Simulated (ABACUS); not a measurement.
# TlCl (Pm-3m) in ABACUS: a series of runs, part 2 of 2

ABACUS 3.10.1. Earlier steps stand in the parts before.

### Step 3. Equation of state, PBE, 26.49 Å³/atom (volume scaled by 0.94)

Contents of INPUT:

```
INPUT_PARAMETERS
suffix              TlCl
calculation         scf
basis_type          lcao
pseudo_dir          ./
orbital_dir         ./
symmetry            1
dft_functional      pbe
ecutwfc             100
pseudo_rcut         10
nspin               1
nbands              14
ks_solver           genelpa
smearing_method     fd
smearing_sigma      0.00367493
scf_thr             1e-07
scf_nmax            100
mixing_type         broyden
mixing_beta         0.7
cal_force           1
cal_stress          1
out_mul             1
```

Contents of STRU:

```
ATOMIC_SPECIES
Tl 204.3800 Tl.upf
Cl 35.4500 Cl.upf

NUMERICAL_ORBITAL
Tl_confined-atom_8au_3s3p3d1f.orb
Cl_confined-atom_7au_3s3p2d1f.orb

LATTICE_CONSTANT
1.8897261246

LATTICE_VECTORS
3.7557331408 0.0000000000 0.0000000000
0.0000000000 3.7557331408 0.0000000000
0.0000000000 0.0000000000 3.7557331408

ATOMIC_POSITIONS
Direct

Tl
0.0
1
0.0000000000 0.0000000000 0.0000000000 1 1 1

Cl
0.0
1
0.5000000000 0.5000000000 0.5000000000 1 1 1
```

Contents of KPT:

```
K_POINTS
0
Gamma
6 6 6 0 0 0
```

Potentials or basis: PseudoDojo NC SR 0.4.1 PBE standard, TZDP LCAO (the cutoffs set its grid).

Launch:

```sh
OMP_NUM_THREADS=1 mpirun -np 4 abacus > log
```

running log:

```text
ABACUS v3.10.1

               Atomic-orbital Based Ab-initio Computation at UStc

 ------------------------------------------------------------------------------------

 READING GENERAL INFORMATION
                           global_out_dir = OUT.TlCl/
                           global_in_card = INPUT
                               pseudo_dir = ./
                              orbital_dir = ./
                                    DSIZE = 4
                                    GSIZE = 1

 READING UNITCELL INFORMATION
                                    ntype = 2
                  lattice constant (Bohr) = 1.88973
              lattice constant (Angstrom) = 1

 READING ATOM TYPE 1
                               atom label = Tl
                      L=0, number of zeta = 3
                      L=1, number of zeta = 3
                      L=2, number of zeta = 3
                      L=3, number of zeta = 1
             number of atom for this type = 1

 READING ATOM TYPE 2
                               atom label = Cl
                      L=0, number of zeta = 3
                      L=1, number of zeta = 3
                      L=2, number of zeta = 2
                      L=3, number of zeta = 1
             number of atom for this type = 1

                        TOTAL ATOM NUMBER = 2
DIRECT COORDINATES
    atom                   x                   y                   z     mag                  vx                  vy                  vz
taud_Tl1            0.0000000000        0.0000000000        0.0000000000  0.0000        0.0000000000        0.0000000000        0.0000000000
taud_Cl1            0.5000000000        0.5000000000        0.5000000000  0.0000        0.0000000000        0.0000000000        0.0000000000

                          Volume (Bohr^3) = 357.504
                             Volume (A^3) = 52.9765

 Lattice vectors: (Cartesian coordinate: in unit of a_0)
             +3.75573                  +0                  +0
                   +0            +3.75573                  +0
                   +0                  +0            +3.75573
 Reciprocal vectors: (Cartesian coordinate: in unit of 2 pi/a_0)
             +0.26626                  -0                  +0
                   -0            +0.26626                  -0
                   +0                  -0            +0.26626
 The esolver type has been set to : ksdft_lcao
[... 224 lines left out ...]
----------------------------------------------------------
[... 80 lines left out ...]
 Density error is 2.32713865827e-08
----------------------------------------------------------
     Energy           Rydberg                 eV
----------------------------------------------------------
 E_KohnSham     -154.5497122188      -2102.7567104360
 E_KS(sigma->0) -154.5497122188      -2102.7567104359
 E_Harris       -154.5497122208      -2102.7567104631
 E_band         -1.5260114148        -20.7624504550
 E_one_elec     -26.0332040681       -354.1999125229
 E_Hartree      26.5674599297        361.4688364305
 E_xc           -47.3694231838       -644.4940662733
 E_Ewald        -107.7145448966      -1465.5315680701
 E_entropy(-TS) -0.0000000000        -0.0000000003
 E_descf        0.0000000000         0.0000000000
 E_exx          0.0000000000         0.0000000000
 E_Fermi        0.5337635035         7.2622250324
----------------------------------------------------------

 charge density convergence is achieved
 final etot is -2102.7567104 eV
 EFERMI = 7.2622250324 eV

 STATE ENERGY(eV) AND OCCUPATIONS    NSPIN == 1
 1/20 kpoint (Cartesian) = 0.0000 0.0000 0.0000 (1510 pws)
       1       -7.88205     0.00925926
       2       -3.78030     0.00925926
       3       -3.78030     0.00925926
       4       -3.48680     0.00925926
       5       -3.48680     0.00925926
       6       -3.48680     0.00925926
       7        1.58759     0.00925926
       8        4.48090     0.00925926
       9        4.48090     0.00925926
      10        4.48090     0.00925926
      11        13.9425    8.75809e-61
      12        13.9425    8.75809e-61
      13        14.3591    2.10809e-64
      14        14.3591    2.10809e-64
[... 66 lines left out ...]
       1       -7.61411       0.222222
       2       -3.73187       0.222222
       3       -3.60117       0.222222
       4       -3.55863       0.222222
       5       -3.55750       0.222222
       6       -3.50136       0.222222
       7       0.894322       0.222222
       8        4.01995       0.222222
       9        4.88491       0.222222
      10        5.79521       0.222222
      11        9.81272    1.56132e-23
      12        12.3145    2.90606e-45
      13        13.4378    5.08423e-55
      14        15.2312    1.34506e-70

[... levels at 14 further k points ...]

 correction force for each atom along direction 1 is 2.23714e-15
 correction force for each atom along direction 2 is 2.22771e-14
 correction force for each atom along direction 3 is 2.99332e-14
------------------------------------------------------------------------------------------
 TOTAL-FORCE (eV/Angstrom)
------------------------------------------------------------------------------------------
                       Tl1         0.0000000000         0.0000000000         0.0000000000
                       Cl1         0.0000000000         0.0000000000         0.0000000000
------------------------------------------------------------------------------------------

----------------------------------------------------------------
 TOTAL-STRESS (KBAR)
----------------------------------------------------------------
        34.8512370216         0.0000000000         0.0000000000
         0.0000000000        34.8512370216         0.0000000000
         0.0000000000         0.0000000000        34.8512370216
----------------------------------------------------------------
 TOTAL-PRESSURE: 34.851237 KBAR

 --------------------------------------------
 !FINAL_ETOT_IS -2102.7567104360255144 eV
 --------------------------------------------
```

Hardware: 4 MPI ranks of AMD EPYC 9R45 (Zen 5), shared host.

Results:

```yaml
Free_energy: -2102.7567 eV
Pressure: 3.5 GPa
Band_gap_on_the_k_mesh: 1.92 eV, direct
Mulliken_charges: Tl +0.53; Cl -0.53 e
```

Caveat: the atomic orbitals were generated for these runs and aren't a published set; Mulliken charges move with the basis; spin-orbit coupling is left out, which as a rule narrows the gap of such compounds by several tenths of an eV; the basis of atomic orbitals isn't converged, which shifts pressures, moduli and gaps.

### Step 4. Equation of state, PBE, 27.62 Å³/atom (volume scaled by 0.98)

INPUT is that of step 3.

Edit STRU of step 3 so:

```diff
@@ -12,5 +12,5 @@
 LATTICE_VECTORS
-3.7557331408 0.0000000000 0.0000000000
-0.0000000000 3.7557331408 0.0000000000
-0.0000000000 0.0000000000 3.7557331408
+3.8082676810 0.0000000000 0.0000000000
+0.0000000000 3.8082676810 0.0000000000
+0.0000000000 0.0000000000 3.8082676810
```

KPT is that of step 3.

Launch:

```sh
OMP_NUM_THREADS=1 mpirun -np 4 abacus > log
```

Hardware: 4 MPI ranks of AMD EPYC 9R45 (Zen 5), shared host.

Results (log left out):

| Quantity | Value |
| --- | --- |
| Free energy | -2102.7951 eV |
| Pressure | 2.0 GPa |
| Band gap on the k mesh | 2.03 eV, direct |
| Mulliken charges | Tl +0.57; Cl -0.57 e |

Caveat: the atomic orbitals were generated for these runs and aren't a published set; Mulliken charges move with the basis; spin-orbit coupling is left out, which as a rule narrows the gap of such compounds by several tenths of an eV; the basis of atomic orbitals isn't converged, which shifts pressures, moduli and gaps.

### Step 5. Equation of state, PBE, 28.74 Å³/atom (volume scaled by 1.02)

INPUT is that of step 4.

Edit STRU of step 4 so:

```diff
@@ -12,5 +12,5 @@
 LATTICE_VECTORS
-3.8082676810 0.0000000000 0.0000000000
-0.0000000000 3.8082676810 0.0000000000
-0.0000000000 0.0000000000 3.8082676810
+3.8593914685 0.0000000000 0.0000000000
+0.0000000000 3.8593914685 0.0000000000
+0.0000000000 0.0000000000 3.8593914685
```

KPT is that of step 4.

Launch:

```sh
OMP_NUM_THREADS=1 mpirun -np 4 abacus > log
```

It converged, with:

```yaml
Free_energy: -2102.8151 eV
Pressure: 0.9 GPa
Band_gap_on_the_k_mesh: 2.14 eV, direct
Mulliken_charges: Tl +0.60; Cl -0.60 e
```

Caveat: the atomic orbitals were generated for these runs and aren't a published set; Mulliken charges move with the basis; spin-orbit coupling is left out, which as a rule narrows the gap of such compounds by several tenths of an eV; the basis of atomic orbitals isn't converged, which shifts pressures, moduli and gaps.

### Step 6. Equation of state, PBE, 29.87 Å³/atom (volume scaled by 1.06)

INPUT is that of step 5.

Edit STRU of step 5 so:

```diff
@@ -12,5 +12,5 @@
 LATTICE_VECTORS
-3.8593914685 0.0000000000 0.0000000000
-0.0000000000 3.8593914685 0.0000000000
-0.0000000000 0.0000000000 3.8593914685
+3.9091955612 0.0000000000 0.0000000000
+0.0000000000 3.9091955612 0.0000000000
+0.0000000000 0.0000000000 3.9091955612
```

KPT is that of step 5.

Potentials or basis: PseudoDojo NC SR 0.4.1 PBE standard, TZDP LCAO (the cutoffs set its grid).

Launch:

```sh
OMP_NUM_THREADS=1 mpirun -np 4 abacus > log
```

Hardware: 4 MPI ranks of AMD EPYC 9R45 (Zen 5), shared host.

Results (log left out):

```yaml
Free_energy: -2102.8205 eV
Pressure: -0.1 GPa
Band_gap_on_the_k_mesh: 2.23 eV, direct
Mulliken_charges: Tl +0.61; Cl -0.61 e
```

Caveat: the atomic orbitals were generated for these runs and aren't a published set; Mulliken charges move with the basis; spin-orbit coupling is left out, which as a rule narrows the gap of such compounds by several tenths of an eV; the basis of atomic orbitals isn't converged, which shifts pressures, moduli and gaps.

### Step 7. Equation of state, PBE

No new run: the results of the series are fitted here.

What came out:

```
Equilibrium volume : 29.79 Å³/atom (rough: see the caveat)
Bulk modulus       : 22 GPa (rough)
```

Energy against volume, from the lowest point:
```csv
volume (Å³/atom),energy (meV/atom)
26.488,31.92
27.615,12.75
28.743,2.72
29.870,0.00
```

Caveat: the atomic orbitals were generated for these runs and aren't a published set; the minimum lies near or beyond the end of the volumes run; the basis of atomic orbitals isn't converged, which shifts pressures, moduli and gaps. Spin-orbit coupling is left out, which matters for the levels of Tl.
